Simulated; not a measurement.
**InP: do energies and stresses tell the same story?**

Method: DFT PBE, scalar-relativistic, plane waves, PAW.

Plane waves to 420 eV, a k mesh through Γ of 12×12×6 on the computed 4-atom cell and Gaussian smearing (0.02 eV); no spin polarisation.

Relaxed cell: P6_3mc, a = 4.207 Å, b = 4.207 Å, c = 6.902 Å, α = 90.00°, β = 90.00°, γ = 120.00°, 4 atoms in the primitive cell. This wurtzite form isn't the usual stable structure of the compound.

Energies at zero smearing and pressures from the stress tensor, at volumes with shape and atoms relaxed:
```
V (Å³/atom) E − E(first) (meV/atom) P (GPa)
     23.280                     0.00    10.17
     24.073                   -42.16     6.95
     24.867                   -69.63     4.22
     25.661                   -84.71     1.93
     26.454                   -89.34    -0.01
     27.248                   -85.14    -1.64
     28.042                   -73.52    -3.01
     29.100                   -48.52    -4.49
```

Q: Check P = −dE/dV between neighbouring volumes, and get the bulk modulus from the pressures alone.

A: With 1 eV/Å³ = 160.2 GPa:
```
middle V (Å³/atom)  −ΔE/ΔV (GPa) mean P (GPa)
            23.677         8.511         8.558
            24.470         5.547         5.586
            25.264         3.044         3.078
            26.057         0.934         0.961
            26.851        -0.848        -0.824
            27.645        -2.346        -2.326
            28.571        -3.786        -3.752
```

The two differ by 0.05 GPa at most. The mean of two end pressures misses the average over a step by about ΔV² P″/12, up to 0.05 GPa here; with that taken off 0.00 GPa remains. Around V = 26.454 Å³/atom, the two neighbours give B = −V ΔP/ΔV = 26.454 × 3.57 / 1.587 = 59.5 GPa, against B0 = 59.1 GPa from the Birch–Murnaghan fit of the energies.

Wall time of the runs with 4 atoms in the input, where recorded: PBE fixed-volume relaxation (7 runs), 17 to 28 s each on one thread of AMD EPYC 9R14 (Zen 4); PBE cell relaxation, 41 s on one thread of Intel Xeon Platinum 8488C (Sapphire Rapids); PBE single point, 79 s on one thread of AMD EPYC 9R14 (Zen 4). Launch command: `dft run input.yaml --threads 1 --pin off --max-ram 2560MiB --backend cpu --events-out ev --progress --plain --runs-dir out`. This isn't a like-for-like benchmark. The hosts were shared, so the times are rough. The program was a development build.
